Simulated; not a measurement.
# Sb: the change of pressure with volume scale

Results calculated with an electronic-structure code, not measured. Periodic Kohn-Sham DFT of a crystal at fixed atoms, scaled to volume_scale times the given cell; pressure positive in compression, energy less spherical unpolarised free atoms, largest_vzz the field gradient of largest size among the nuclei.

The cell before it is scaled or strained (space group P6_3/mmc, No. 194):
```
Sb
1.0
      3.3690     0.0000     0.0000
     -1.6845     2.9176     0.0000
      0.0000     0.0000     5.3300
Sb
2
Direct
  0.33333 0.66667 0.25000
  0.66667 0.33333 0.75000
```

Settings of every row: method all-electron PAW; functional PBE; relativity scalar; k mesh 12x12x7; filling fermi-dirac; smearing width 0.05 eV; nucleus gaussian.

Atom start moment: 0 on all atoms.

Limits: field gradient without spin-orbit coupling on heavy atoms; no gap: field gradients move with the k mesh; no spin-orbit coupling on heavy atoms.

| row | volume scale | V (Å³/atom) | pressure (GPa) | largest V_zz (1e21 V/m^2) |
| --- | --- | --- | --- | --- |
| 1 | 0.94 | 24.624 | 8.146 | 2.019 |
| 2 | 0.98 | 25.671 | 4.574 | 2.17 |
| 3 | 0.99 | 25.933 | 3.785 | 2.216 |
| 4 | 1.01 | 26.457 | 2.315 | 2.297 |
| 5 | 1.02 | 26.719 | ? | ? |
| 6 | 1.06 | 27.767 | -0.775 | 2.446 |

Question: what pressure should row 5 give?

Worked fit of pressure. Take u = (V_r/V)^(2/3) − 1 with V_r = 25.933 Å³ an atom, which is twice the finite (Eulerian) strain; such expansions in the strain, on which the Birch-Murnaghan equation of state is built, carry the rest volume and the bulk modulus. The shown rows have u = 0.03513, 0.00679, 0, -0.01325, -0.04453. Least squares give pressure = 3.7845 + 114.553 × u + 273.15 × u² GPa; a straight line predicts inner rows, each left out in turn, worse (root mean square 0.21 against 0.00096 GPa). The rows lie off it by 0.000, -0.001, 0.001, 0.000, 0.000. The pressure vanishes at u = -0.0362, or V = 27.41 Å³ an atom, and there the bulk modulus at fixed shape and fractions is B = −V dP/dV = (2/3)(1 + u) dP/du = 60.9 GPa. Letting shape and atoms relax would as a rule lower it, by much in layered, chain or molecular crystals. The withheld row has u = -0.01971, so the fit gives 3.7845 + 114.553 × (-0.01971) + 273.15 × (-0.01971)² = 1.633 GPa.

The calculation gave 1.632 GPa. The fit lies 0.001 GPa (0.011 % of the column's range) above it, one unit of the last digit.

The other values of row 5: largest V_zz 2.332 1e21 V/m^2.

Run times: 6 timed runs behind this (inputs of 2 atoms) took 3 to 3.1 s of wall time each (median 3.1 s), on one thread of Intel Xeon 6975P-C (Granite Rapids). Launch command: `dft run input.yaml --threads 1 --pin off --max-ram 3072MiB --backend cpu --events-out ev --progress --plain --runs-dir out`. The hosts were shared with other jobs. The program was a development build.
